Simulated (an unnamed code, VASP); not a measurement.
## One calculation of W2C, two programs

File INCAR:

```
PREC = Accurate ; ENCUT = 600
EDIFF = 1E-6 ; ISMEAR = -1
SIGMA = 0.05 ; LREAL = F
LASPH = T ; NELM = 60
ALGO = Fast ; ISIF = 3
LWAVE = F ; LCHARG = F
GGA = PE ; IBRION = 2
NSW = 60 ; EDIFFG = -0.01
```

Contents of KPOINTS:

```
Automatic mesh
0
Gamma
  7 7 5
```

POSCAR

```
W2C
1.0
    3.0700456420      0.0000000000      0.0000000000
   -1.5350228210      2.6587375167      0.0000000000
    0.0000000000      0.0000000000      4.6784280000
W C
2 1
Direct
    0.6666666667      0.3333333333      0.2536690000
    0.3333333333      0.6666666667      0.7463310000
    0.0000000000      0.0000000000      0.0000000000
```

File input.yaml:

```yaml
crystal:
  lattice:
    - [3.070045642, 0.0, 0.0]
    - [-1.535022821, 2.6587375167, 0.0]
    - [0.0, 0.0, 4.678428]
  atoms:
    - { symbol: W, position: [0.6666666667, 0.3333333333, 0.253669] }
    - { symbol: W, position: [0.3333333333, 0.6666666667, 0.746331] }
    - { symbol: C, position: [0.0, 0.0, 0.0] }
hamiltonian:
  xc: pbe
  pseudopotentials: { kind: paw }
kpoints:
  mp_grid: { grid: [7, 7, 5] }
scf:
  occupations: { method: fermi_dirac, width: 0.05 }
output:
  forces: true
  stress: true
  eigenvalues: true
relax:
  f_tol: 0.01
  max_steps: 40
  cell: { stress_tol: 0.05 }
```

The cell comes from a database or a generator and needn't be the stable form of this composition.

Alike in both runs: task relaxation of cell and atoms; functional PBE; k mesh 7 × 7 × 5; occupations fermi-dirac, width 0.05 eV; no spin polarisation.

|  | VASP | unnamed code |
| --- | --- | --- |
| version | VASP 6.6.1 | unnamed code |
| potentials or method | VASP PAW PBE potentials, release 64 (W_sv, C) | unnamed-code PAW |
| plane-wave cutoff (eV) | 600 | 420 |
| valence electrons in the cell | 32 | 32 |

```csv
,VASP,unnamed code,unnamed code less VASP
"gap on the k mesh at the Fermi level, each at its own relaxed structure (eV)",none,none,-
relaxed volume (Å³/atom),12.67,12.65,-0.027
relaxed cell length with the largest relative difference (Å),3.067,3.064,-0.0025
```

A gap of «none» marks a metal or a gap that the smearing closes.

Caveats: the plane-wave basis is chosen anew once the cell has moved, so the energies of steps on either side of that aren't comparable (unnamed code). The runs have no spin-orbit coupling, so splittings on W are missing.

Cost of the runs:

- unnamed code: 4.4 s of wall time on 2 threads of an Arm Neoverse V1, started by `dft run input.yaml --threads 2 --pin off --max-ram 5632MiB --backend cpu --events-out ev --progress --plain --runs-dir out`.

Each run was timed once on a host shared with other jobs, which can slow it. The unnamed code's time covers its whole relaxation, of 5 steps. The unnamed code was a development build. These times show the scale of the cost.
